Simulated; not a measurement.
## CsBr: one input, then a changed one

The cell is COD entry 9008788, as deposited and not checked against the literature; nothing was relaxed. It is an old determination, and later ones may differ.

First run: DFT, r2SCAN, all-electron LAPW, scalar-relativistic.

Command: `dft run input.yaml --threads 1 --pin off --max-ram 2048MiB --backend cpu --events-out ev --progress --plain --runs-dir out` The run took 11 s on 1 thread of Arm Neoverse V1 (shared host), peak memory 0.37 GiB.

```yaml
crystal:
  lattice:
    - [4.286, 0.0, 0.0]
    - [0.0, 4.286, 0.0]
    - [0.0, 0.0, 4.286]
  atoms:
    - { symbol: Cs, position: [0.0, 0.0, 0.0] }
    - { symbol: Br, position: [0.5, 0.5, 0.5] }
kpoints:
  mp_grid: { grid: [6, 6, 6] }
  band_path:
    path:
      - [0.0, 0.0, 0.0]
      - [0.0, 0.5, 0.0]
      - [0.5, 0.5, 0.0]
      - [0.0, 0.0, 0.0]
      - [0.5, 0.5, 0.5]
      - [0.0, 0.5, 0.0]
      - [0.5, 0.5, 0.5]
      - [0.5, 0.5, 0.0]
    npoints: 5
scf:
  occupations: { method: fermi_dirac, width: 0.03 }
hamiltonian:
  xc: r2scan
  pseudopotentials: { kind: all_electron, lapw: { basis_error: 0.00025 } }
output:
  forces: true
  stress: true
  eigenvalues: true
```

Result: converged; pressure 0.43 GPa; gap on the k mesh 5.30 eV; 8 SCF iterations.

No spin–orbit coupling, which matters for the heavy atoms here.

The input is then changed:

```diff
@@ -8,5 +8,5 @@
     - { symbol: Br, position: [0.5, 0.5, 0.5] }
 kpoints:
-  mp_grid: { grid: [6, 6, 6] }
+  mp_grid: { grid: [5, 5, 5] }
   band_path:
     path:
```

(1) Predict the outcome of the changed run.

## Answers

(1) It converged; energy at zero smearing 0.0 meV/atom from the first run; pressure 0.43 GPa; gap on the k mesh 5.30 eV (the mesh can miss the band edges); 8 SCF iterations.
